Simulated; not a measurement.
Al2Cu under changes of volume

One of the cells (16.242 Å³/atom); the others are scaled copies at fixed shape and fractional positions:

```
Cu Al
1.0
     4.10518    0.00000    0.00000
     0.00000    4.10518    0.00000
     0.00000    0.00000    2.89131
Cu Al
1 2
Direct
  0.00000 0.00000 0.00000
  0.00000 0.50000 0.50000
  0.50000 0.00000 0.50000
```

The cell comes from a database or a generator and needn't be the stable form of this composition.

- Program: an electronic-structure code
- Functional: r2SCAN
- Potentials or basis: all-electron LAPW, scalar-relativistic
- Cutoff: 232 eV (chosen from the basis error)
- Basis error allowed: 0.002 eV/atom
- k mesh: 7 × 7 × 9
- Occupations: fermi-dirac, width 0.05 eV
- Spin: no spin polarisation

```tsv
volume (Å³/atom)	energy over the lowest point (meV/atom)	pressure (GPa)
15.267	?	?
15.592	1.83	2.0
15.917	0.00	-0.1
16.242	2.36	-2.1
16.567	8.46	-3.8
16.892	17.85	-5.4
17.216	30.16	-6.7
```

Q: What does the run at 15.267 Å³/atom give?

A: Energy over the lowest point 8.34 meV/atom; pressure 4.5 GPa.

Worked out: A Birch-Murnaghan fit of order 3 (a polynomial in V^(-2/3)) to the other rows has its minimum at 15.89 Å³/atom with B0 = V·E''(V) = 102 GPa and B' = 4.8 at fixed shape and positions, which overstates the stiffness. It gives 8.38 meV/atom at 15.267 Å³/atom, against the run's 8.34, and -dE/dV = 4.5 GPa, against 4.5.

Energies are extrapolated to zero smearing.

Timing: 7 timed runs behind this (r2SCAN single point; inputs of 3 atoms) took 4.9 to 5.9 s of wall time each (median 5.4 s), on 2 threads of Intel Xeon 6975P-C (Granite Rapids). Launch command: `dft run input.yaml --threads 2 --pin off --max-ram 8192MiB --backend cpu --events-out ev --progress --plain --runs-dir out`. The hosts were shared, and the program was a development build.
